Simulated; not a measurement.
**NiHg as a strained film**

Theory: DFT PBEsol, scalar-relativistic, plane waves, PAW. Settings: 420 eV cutoff, 14×14×14 k-mesh, Gaussian smearing of 0.10 eV, no spin polarisation.

Reference structure (relaxed):

```xyz
2
Lattice="3.0882 0.0000 0.0000 0.0000 3.0882 0.0000 0.0000 0.0000 3.0904" Properties=species:S:1:pos:R:3 pbc="T T T"
Ni    1.5441    1.5441    1.5452
Hg    0.0000    0.0000    0.0000
```

The a-b plane is strained alike in both directions, as on a substrate, while c and the atoms relax within the symmetry that the strain leaves. Stress is positive in compression; energies are free energies at the smearing used, per atom. In a metal the modulus and the response of c depend on the k mesh and the smearing, and in simple metals such as Al they can be off by tens of per cent.

Spin–orbit coupling is left out, which can shift energies with elements as heavy as these.

```csv
strain (%),c (Å),σ in plane (GPa),ΔE (meV/atom)
-4.0,3.3451,1.00,3.55
-2.0,3.2131,0.45,0.80
+0.0,3.0904,0.00,0.00
+2.0,2.9795,-0.55,0.97
+4.0,2.8969,-2.47,5.86
+6.0,2.8405,-5.52,20.12
```

Question: Get the biaxial modulus twice, from the stresses and from the energies of the innermost pair.

Answer: From stress: M = −Δσ/Δε = (0.45 − (-0.55)) / 0.040 = 25 GPa. Two in-plane directions each store σε/2, so the energy density is Mε²: M = (mean ΔE)/(V ε²) = 0.89 meV / (14.737 Å³ × 0.020²) × 0.16022 GPa Å³/meV = 24 GPa. The two differ by 4 %: energies of a few meV carry noise.

Question: How well does Mε², with M from the stresses, predict the outermost points?

Answer: 3.7 meV predicted against 3.6 computed at -4.0 %; 8.3 meV predicted against 20.1 computed at +6.0 %. Stretching costs more than compression here, the less common case.

Question: How does c respond, and up to what thickness can a film with 1 % or 2 % misfit stay coherent on a thick substrate?

Answer: c answers with ε_c = −1.89 ε. In an isotropic solid that ratio is 2ν/(1 − ν), so ν = r/(2 + r) = 0.49. A film of thickness h stores Mε²h per area, 2.5 mJ/m² per nm at 1 %. The Matthews–Blakeslee balance for pure edge misfit dislocations, h = b/(8πf(1 + ν)) × (ln(h/b) + 1), with b taken as the in-plane vector a = 3.09 Å, solved by iteration, gives 2.6 nm at f = 1 % and 0.8 nm at 2 %. This is an isotropic estimate in which the moduli cancel; the real Burgers vector, glide system, anisotropy and slow kinetics can shift it by a factor of a few, mostly upward.

Wall times with 2 atoms in the input, where recorded: PBEsol single point, 6.8 s; PBEsol cell relaxation (5 runs), 64 s to 2.5 min each. They ran on one thread (processor not recorded). The times give a sense of scale, and aren't a controlled comparison. The program was a development build.
